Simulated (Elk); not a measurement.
A run of Elk 11.2.3 (patched build) is set up as follows.

File elk.in:

```
tasks
  0
  21

xctype
  22

rgkmax
  8.0

gmaxvr
  14.0

lmaxapw
  10

lmaxo
  10

nrmtscf
  1.5

nempty
  8

epspot
  1e-06

epsengy
  1e-05

maxscl
  120

stype
  3

swidth
  0.001837466

tforce
  .true.

plot1d
  11 80
  0.0 0.0 0.0
  -0.5 0.5 0.0
  -0.5 0.5 -0.0803236874
  -0.2901618437 0.2901618437 -0.2901618437
  0.0 0.0 0.0
  0.5 0.5 -0.5
  0.2901618437 0.7098381563 -0.7098381563
  0.0 0.5 -0.5
  -0.25 0.75 -0.25
  0.0803236874 0.9196763126 -0.5
  0.5 0.5 -0.5

sppath
  './'

avec
  -4.19745966802 4.19745966802 10.47248423745
  4.19745966802 -4.19745966802 10.47248423745
  4.19745966802 4.19745966802 -10.47248423745

atoms
  2
  'Sr.in'
  1
  0.0000000000 0.0000000000 0.0000000000   0.000 0.000 0.000
  'Al.in'
  4
  0.6042820000 0.6042820000 0.0000000000   0.000 0.000 0.000
  0.3957180000 0.3957180000 0.0000000000   0.000 0.000 0.000
  0.2500000000 0.7500000000 0.5000000000   0.000 0.000 0.000
  0.7500000000 0.2500000000 0.5000000000   0.000 0.000 0.000

ngridk
  9 9 9
```

The input Sr.in:

```
 'Sr'                                       : spsymb
 'strontium'                                : spname
  -38.0000                                  : spzn
   159721.4892                              : spmass
  0.324443E-06    2.4100    52.2837    600    : rminsp, rmt, rmaxsp, nrmt
  13                                        : nstsp
   1   0   1   2.00000  T                   : nsp, lsp, ksp, occsp, spcore
   2   0   1   2.00000  T
   2   1   1   2.00000  T
   2   1   2   4.00000  T
   3   0   1   2.00000  T
   3   1   1   2.00000  T
   3   1   2   4.00000  T
   3   2   2   4.00000  T
   3   2   3   6.00000  T
   4   0   1   2.00000  F
   4   1   1   2.00000  F
   4   1   2   4.00000  F
   5   0   1   2.00000  F
   1                                        : apword
    0.1500   0  F                           : apwe0, apwdm, apwve
   0                                        : nlx
  5    : nlorb
   0   2                                    : lorbl, lorbord
    0.1500   0  F                           : lorbe0, lorbdm, lorbve
    0.1500   1  F
   1   2                                    : lorbl, lorbord
    0.1500   0  F                           : lorbe0, lorbdm, lorbve
    0.1500   1  F
   0   2                                    : lorbl, lorbord
    0.1500   0  F                           : lorbe0, lorbdm, lorbve
   -1.5031   0  T
   1   2                                    : lorbl, lorbord
    0.1500   0  F                           : lorbe0, lorbdm, lorbve
   -0.8259   0  T
   2   2
    0.3000   0  F
    0.3000   1  F
```

The input Al.in:

```
 'Al'                                       : spsymb
 'aluminium'                                : spname
  -13.0000                                  : spzn
   49184.33496                              : spmass
  0.554700E-06    2.0400    55.3437    400    : rminsp, rmt, rmaxsp, nrmt
   6                                        : nstsp
   1   0   1   2.00000  T                   : nsp, lsp, ksp, occsp, spcore
   2   0   1   2.00000  T
   2   1   1   2.00000  F
   2   1   2   4.00000  F
   3   0   1   2.00000  F
   3   1   1   1.00000  F
   1                                        : apword
    0.1500   0  F                           : apwe0, apwdm, apwve
   0                                        : nlx
  4    : nlorb
   0   2                                    : lorbl, lorbord
    0.1500   0  F                           : lorbe0, lorbdm, lorbve
    0.1500   1  F
   1   2                                    : lorbl, lorbord
    0.1500   0  F                           : lorbe0, lorbdm, lorbve
    0.1500   1  F
   1   2                                    : lorbl, lorbord
    0.1500   0  F                           : lorbe0, lorbdm, lorbve
   -2.5562   0  T
   2   2
    0.3000   0  F
    0.3000   1  F
```

Potentials or basis: APW+lo.

Run with:

```bash
$ OMP_NUM_THREADS=8 elk
```

Task: Predict the density of states at the Fermi level.

Result: 1.76 states/eV per cell.

Task: What does it give for the band gap along the path?

Result: None (metal or under the smearing width).

Forces in eV/Å, atoms in the order of the input:
```
Sr   0.000  0.000  0.000
Al   0.000  0.000  2.574
Al   0.000  0.000 -2.574
Al   0.000  0.000  0.000
Al   0.000  0.000  0.000
```

Caveat: forces of over 1 eV/Å show positions far from the minimum, so gaps and moduli don't describe the material at rest; forces at this basis size can be off by some per cent; some core charge leaks from the spheres.

Time and hardware: the PBEsol band structure behind this (5 atoms in its input) took 1.9 min of wall time on 8 threads of Arm Neoverse V2. The host was shared with other jobs, which can slow a run.
